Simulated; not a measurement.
Crystal: MgO2.

```
Mg O
1.0
     4.82861    0.00000    0.00000
     0.00000    4.82861    0.00000
     0.00000    0.00000    4.82861
Mg O
4 8
Direct
  0.00000 0.00000 0.00000
  0.50000 0.00000 0.50000
  0.50000 0.50000 0.00000
  0.00000 0.50000 0.50000
  0.58942 0.91058 0.08942
  0.91058 0.08942 0.58942
  0.08942 0.58942 0.91058
  0.41058 0.41058 0.41058
  0.58942 0.58942 0.58942
  0.91058 0.41058 0.08942
  0.08942 0.91058 0.41058
  0.41058 0.08942 0.91058
```

The cell is a database's computed one.

Base run:

| Property | Result |
| --- | --- |
| Program | unnamed code |
| Functional | PBE |
| Potentials or basis | built-in PAW |
| Cutoff | 250 eV |
| Density cutoff | 1000 eV |
| k mesh | 6 × 6 × 6 |
| Occupations | fermi-dirac, width 0.05 eV |
| Spin | no spin polarisation |

Its results: band gap on the k mesh 3.90 eV, indirect (least direct gap 3.99 eV); pressure 6.3 GPa; largest force 1.107 eV/Å.

**Question.** The run is repeated on the same cell with these changes: functional from PBE to rPW86-PBE; cutoff from 250 eV to 420 eV (not typed: the program's choice for these potentials). What comes out?

**Answer.** Band gap on the k mesh 4.02 eV, indirect (least direct gap 4.14 eV); pressure 8.4 GPa; largest force 0.333 eV/Å.

Caveats: the pressure holds a Pulay correction of +98.4 GPa for the finite cutoff (some runs); forces of over 1 eV/Å show positions far from the minimum, so gaps and moduli don't describe the material at rest (some runs); the cutoff lies under the one recommended for these potentials (some runs); the PAW data sets come from PBE, with cores solved anew for the run's functional, which leaves a small shift of forces and pressure (some runs).

Wall-clock times with 12 atoms in the input: PBE single point, 3.8 s; rPW86-PBE band structure, 24 s. They ran on 2 threads of Arm Neoverse N1. Launch command: `dft run input.yaml --threads 2 --pin off --max-ram 5120MiB --backend cpu --events-out ev --progress --plain --runs-dir out`. The times give a sense of scale, and aren't a controlled comparison. The hosts were shared, so the times are rough. The program was a development build.
